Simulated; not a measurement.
SnS2:

```
CELL_PARAMETERS angstrom
3.67585 0.00000 0.00000
-1.83792 3.18338 0.00000
0.00000 0.00000 12.33895
ATOMIC_POSITIONS crystal
Sn 0.66667 0.33333 0.12501
Sn 0.33333 0.66667 0.62501
S 0.00000 0.00000 0.50659
S 0.00000 0.00000 0.00659
S 0.33333 0.66667 0.24340
S 0.66667 0.33333 0.74340
```

Measurements of this composition are mostly on another form, of space group No. 164.

```yaml
Program: an electronic-structure code
Task: relaxation of cell and atoms
Functional: PBE
Potentials_or_basis: built-in PAW
Cutoff: "420 eV (not typed: the program's choice for these potentials)"
k_mesh: 8 × 8 × 3
Occupations: fermi-dirac, width 0.05 eV
Spin: no spin polarisation
```

At the start: volume 24.06 Å³/atom.

Q: Where does the relaxation end?

A: It ends after 12 steps and the volume is 27.64 Å³/atom (+14.9 %); space group P6_3mc (No. 186, to 0.05 Å).

The path:
| step | energy change (eV) | largest force (eV/Å) | volume (Å³) |
| --- | --- | --- | --- |
| 1 | 0.0000 | 0.2322 | 144.39 |
| 2 | -0.0325 | 0.0954 | 152.92 |
| 3 | -0.0428 | 0.0551 | 153.37 |
| 4 | -0.0477 | 0.0867 | 156.95 |
| 5 | -0.0500 | 0.0186 | 158.67 |
| 6 | -0.0506 | 0.0006 | 160.77 |
| 7 | -0.0505 | 0.0025 | 161.82 |
| 8 | -0.0569 | 0.0003 | 161.82 |
| 9 | -0.0571 | 0.0038 | 164.04 |
| 10 | -0.0569 | 0.0025 | 165.51 |
| 11 | -0.0568 | 0.0006 | 165.87 |
| 12 | -0.0578 | 0.0003 | 165.87 |

Final structure:
```cif
data_structure
_symmetry_space_group_name_H-M 'P 1'
_symmetry_Int_Tables_number 1
_cell_length_a 3.7027
_cell_length_b 3.7027
_cell_length_c 13.9699
_cell_angle_alpha 90.000
_cell_angle_beta 90.000
_cell_angle_gamma 120.000
_cell_volume 165.87
loop_
_atom_site_label
_atom_site_type_symbol
_atom_site_fract_x
_atom_site_fract_y
_atom_site_fract_z
_atom_site_occupancy
Sn1 Sn 0.66667 0.33333 0.12500 1
Sn2 Sn 0.33333 0.66667 0.62500 1
S1 S 0.00000 0.00000 0.51921 1
S2 S 0.00000 0.00000 0.01921 1
S3 S 0.33333 0.66667 0.23079 1
S4 S 0.66667 0.33333 0.73079 1
```

Caveat: the plane-wave basis is chosen anew once the cell has moved, so the energies of steps on either side of that aren't comparable; this functional lacks dispersion, which binds the layers, so the pressure and a relaxed spacing across them are unreliable.

Timing: the PBE cell relaxation behind this (6 atoms in its input) took 94 s of wall time on 2 threads of Intel Xeon at 2.5 GHz (Skylake/Cascade Lake), with a peak memory of 0.46 GiB. Command: `dft run input.yaml --threads 2 --pin off --max-ram 5632MiB --backend cpu --events-out ev --progress --plain --runs-dir out`. The host was shared, so the time is rough. The program was a development build.
